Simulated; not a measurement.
## CaTl: where the heat goes in a short trajectory

Level of theory: DFT PBE, scalar-relativistic, plane waves, PAW. Cutoff 420 eV, shifted (0.5, 0.5, 0.5 steps) 2×2×2 k-points, Fermi–Dirac smearing of 0.05 eV. The mesh is coarse. Spin–orbit coupling is left out, which can shift energies with elements as heavy as these. No spin polarisation.

16 atoms start on the lattice sites below (V = 460.0 Å³, 1.01 times the source cell's; static pressure 1.18 GPa, largest force component 0.00 eV/Å) with velocities drawn for 450 K; Langevin thermostat aiming at the same temperature, fixed cell, 41 steps of 6 fs.

```yaml
crystal:
  lattice:
    - [0.00000, 0.00000, 7.71956]
    - [-7.71956, 0.00000, 0.00000]
    - [0.00000, -7.71956, 0.00000]
  atoms:
    - { symbol: Ca, position: [0.00000, 0.50000, 0.50000] }
    - { symbol: Ca, position: [0.50000, 0.50000, 0.50000] }
    - { symbol: Ca, position: [0.00000, 0.50000, 0.00000] }
    - { symbol: Ca, position: [0.50000, 0.50000, 0.00000] }
    - { symbol: Ca, position: [0.00000, 0.00000, 0.50000] }
    - { symbol: Ca, position: [0.50000, 0.00000, 0.50000] }
    - { symbol: Ca, position: [0.00000, 0.00000, 0.00000] }
    - { symbol: Ca, position: [0.50000, 0.00000, 0.00000] }
    - { symbol: Tl, position: [0.25000, 0.25000, 0.25000] }
    - { symbol: Tl, position: [0.75000, 0.25000, 0.25000] }
    - { symbol: Tl, position: [0.25000, 0.25000, 0.75000] }
    - { symbol: Tl, position: [0.75000, 0.25000, 0.75000] }
    - { symbol: Tl, position: [0.25000, 0.75000, 0.25000] }
    - { symbol: Tl, position: [0.75000, 0.75000, 0.25000] }
    - { symbol: Tl, position: [0.25000, 0.75000, 0.75000] }
    - { symbol: Tl, position: [0.75000, 0.75000, 0.75000] }
```

```
t (fs) T (K) kinetic energy (meV/atom) potential energy over the first frame (meV/atom) P with the kinetic part (GPa)
   0.0    422                       54.5                                               0.0                           1.38
  18.0    403                       52.1                                              15.4                           1.56
  36.0    232                       30.0                                              35.2                           1.74
  54.0    315                       40.7                                              38.4                           1.84
  72.0    345                       44.6                                              37.8                           1.83
  90.0    310                       40.1                                              35.3                           1.76
 108.0    284                       36.8                                              34.7                           1.73
 126.0    294                       38.0                                              40.7                           1.79
 144.0    425                       55.0                                              41.3                           1.86
 162.0    508                       65.7                                              30.7                           1.77
 180.0    489                       63.2                                              29.3                           1.74
 198.0    368                       47.5                                              35.4                           1.79
 216.0    353                       45.6                                              39.0                           1.86
 234.0    294                       38.0                                              36.5                           1.78
```

T counts 3N degrees of freedom. Means over every step of the second half, not only the rows shown: T = 394 K, kinetic energy 50.9 meV/atom, potential energy 35.9 meV/atom, P = 1.80 GPa.

Does the potential energy follow equipartition for harmonic vibrations?

In a harmonic crystal each vibration holds as much potential as kinetic energy on average; T is counted on all 3N degrees of freedom here, and the thermostat also drives the centre of mass, which has no potential energy, so the share is (N − 1)/N of the kinetic energy, 47.7 meV/atom. The run has 35.9, a ratio of 0.75. The deficit can mean that slow modes haven't yet taken up their share, that the thermostat is still feeding kinetic energy, or that the atoms found a lower arrangement than the start. The time step adds a little: a Verlet scheme lowers a mode's mean kinetic energy against its potential energy by the factor 1 − (ωΔt)²/4. So short a run gives a rough mean.

Split the rise of pressure into the kinetic part and the rest. Can a thermal Grüneisen parameter be estimated?

The program counts the kinetic part as N k_B T/V = 0.19 GPa. The pressure lies 0.62 GPa over the static one in all, so the forces add 0.43 GPa. For a harmonic mode with ω ∝ V^(−γ) and an amplitude that scales with the cell, the forces add (2γ − 2/3)U/V, which needs no equipartition; when U equals the kinetic energy K, this and the kinetic part 2K/(3V) sum to the Mie–Grüneisen γE_th/V. With U = N × 35.9 meV, γ = 1/3 + V ΔP_forces/(2U) = 1.41, for harmonic vibrations a mean over the modes weighted by their potential energy, for uniform scaling of the cell (in a layered or otherwise anisotropic crystal this differs from γ under hydrostatic pressure). Most solids fall between 1 and 3, and tetrahedral, framework and layered ones often lower; anharmonic motion and pressure swings in a cell of 16 atoms make this value uncertain by tenths or more.

Cost: 1 run of about 8 core-minutes (earlier runs that led there not counted), on Intel Xeon 6975P-C (Granite Rapids) (shared hosts).